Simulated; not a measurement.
Crystal: EuO.

```
Eu O
1.0
     0.00000    2.57195    2.57195
     2.57195    0.00000    2.57195
     2.57195    2.57195    0.00000
Eu O
1 1
Direct
  0.00000 0.00000 0.00000
  0.50000 0.50000 0.50000
```

Program: an electronic-structure code. Alike in all runs: potentials or basis built-in PAW; spin collinear, ferromagnetic start; cell as given.

Question: Order these runs on this cell by their band gap on the k mesh, lowest first.
A. level r2SCAN50; k mesh 5 × 5 × 5; cutoff (eV) 500; smearing fermi-dirac 0.05 eV; points for each segment of the path 4; mesh quality coarse
B. level PBE; k mesh 9 × 9 × 9; cutoff (eV) 420; smearing gaussian 0.029 eV; mesh quality not flagged
C. level HF; k mesh 5 × 5 × 5; cutoff (eV) 420; smearing fermi-dirac 0.05 eV; points for each segment of the path 4; mesh quality coarse

Answer: B (metal), A (4.64 eV), C (10.80 eV).

Caveats: some runs use coarse meshes; spin-orbit coupling is left out, which moves the levels of the heavy elements; a cell with one magnetic atom can't hold antiferromagnetic order, which such compounds often take; the magnetic or orbital state may not be the lowest (some runs); the k mesh misses the band edges, so the gap on the mesh is wider than the one along the path (some runs); without U or exact exchange the f levels are misplaced, which can close gaps and shift moments and volumes (some runs).

Wall-clock times with 2 atoms in the input: PBE single point, 3.2 s on 2 threads of Intel Xeon Platinum 8488C (Sapphire Rapids); HF band structure, 1.8 min on 2 threads of AMD EPYC 9R45 (Zen 5); r2SCAN50 band structure, 3.3 min on 2 threads of AMD EPYC 9R45 (Zen 5). Each time covers all that its run computed. The hosts were shared with other jobs. The program was a development build.
